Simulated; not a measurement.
# Al2O3: energy above lowest point and pressure against volume scale

Free energy against uniform scaling of the volume at fixed shape and fractions; periodic cell, basis, potentials, k mesh and filling as listed. The results are calculated, by an electronic-structure code.

The cell before it is scaled or strained (space group R3m, No. 160):
```
CELL_PARAMETERS angstrom
1.50080 0.86650 5.76670
-1.50080 0.86650 5.76670
0.00000 -1.73300 5.76670
ATOMIC_POSITIONS crystal
Al 0.80706 0.80706 0.80706
Al 0.30674 0.30674 0.30674
O 0.97183 0.97183 0.97183
O 0.41788 0.41788 0.41788
O 0.19350 0.19350 0.19350
```

Settings of every row: functional r2SCAN; dispersion none; potentials PAW; wave cutoff 571.44 eV; density cutoff 2285.8 eV; k mesh 8x8x8; k shift 0x0x0; occupations fixed; smearing width 0 eV; spin none.

Limits: the cell comes from a prototype or a list of computed structures and needn't be the stable phase.

```csv
row,volume scale,V (Å³/atom),energy above lowest point (meV/atom),pressure (GPa)
1,0.9,8.099,83.7,31.71
2,0.925,8.324,45.8,22.44
3,0.95,8.549,20.2,14.26
4,0.975,8.774,5.3,7.04
5,1,8.999,0,0.66
6,1.025,9.224,3.1,-4.99
7,1.05,9.449,?,?
8,1.075,9.674,30.9,-14.39
9,1.1,9.899,53.9,-18.29
```

Question: what energy above lowest point and pressure should row 7 give?

Worked fit of energy above lowest point. Take u = (V_r/V)^(2/3) − 1 with V_r = 8.8865 Å³ an atom, which is twice the finite (Eulerian) strain; such expansions in the strain, on which the Birch-Murnaghan equation of state is built, carry the rest volume and the bulk modulus. The shown rows have u = 0.06382, 0.04456, 0.02615, 0.00853, -0.00835, -0.02454, -0.05503, -0.06941. Least squares give energy above lowest point = 1.54 + 312.2 × u + 15323 × u² − 659 × u³ meV/atom; a parabola predicts inner rows, each left out in turn, worse (root mean square 0.056 against 0.034 meV/atom). All shown rows lie on it to the printed digit. Its lowest point lies at u = -0.0102, or V = 9.024 Å³ an atom, and the curvature there gives the bulk modulus at fixed shape and fractions, B = (4/9)(1 + u)² E″(u)/V = 237 GPa. Letting shape and atoms relax would as a rule lower it, by much in layered, chain or molecular crystals. The withheld row has u = -0.04009, so the fit gives 1.54 + 312.2 × (-0.04009) + 15323 × (-0.04009)² − 659 × (-0.04009)³ = 13.7 meV/atom.

The calculation gave 13.7 meV/atom. The fit meets it to the printed digit.

Worked fit of pressure. Take u = (V_r/V)^(2/3) − 1 with V_r = 8.8865 Å³ an atom, which is twice the finite (Eulerian) strain; such expansions in the strain, on which the Birch-Murnaghan equation of state is built, carry the rest volume and the bulk modulus. The shown rows have u = 0.06382, 0.04456, 0.02615, 0.00853, -0.00835, -0.02454, -0.05503, -0.06941. Least squares give pressure = 3.749 + 377.92 × u + 908.2 × u² + 548 × u³ GPa; a parabola predicts inner rows, each left out in turn, worse (root mean square 0.038 against 0.0039 GPa). All shown rows lie on it to the printed digit. The pressure vanishes at u = -0.0102, or V = 9.024 Å³ an atom, and there the bulk modulus at fixed shape and fractions is B = −V dP/dV = (2/3)(1 + u) dP/du = 237 GPa. Letting shape and atoms relax would as a rule lower it, by much in layered, chain or molecular crystals. The withheld row has u = -0.04009, so the fit gives 3.749 + 377.92 × (-0.04009) + 908.2 × (-0.04009)² + 548 × (-0.04009)³ = -9.98 GPa.

The calculation gave -9.98 GPa. The fit meets it to the printed digit.

Cost: 9 timed runs behind this (inputs of 5 atoms) took 12 to 17 s of wall time each (median 15 s), on one thread of Arm Neoverse V1. The hosts were shared with other jobs. The program was a development build.
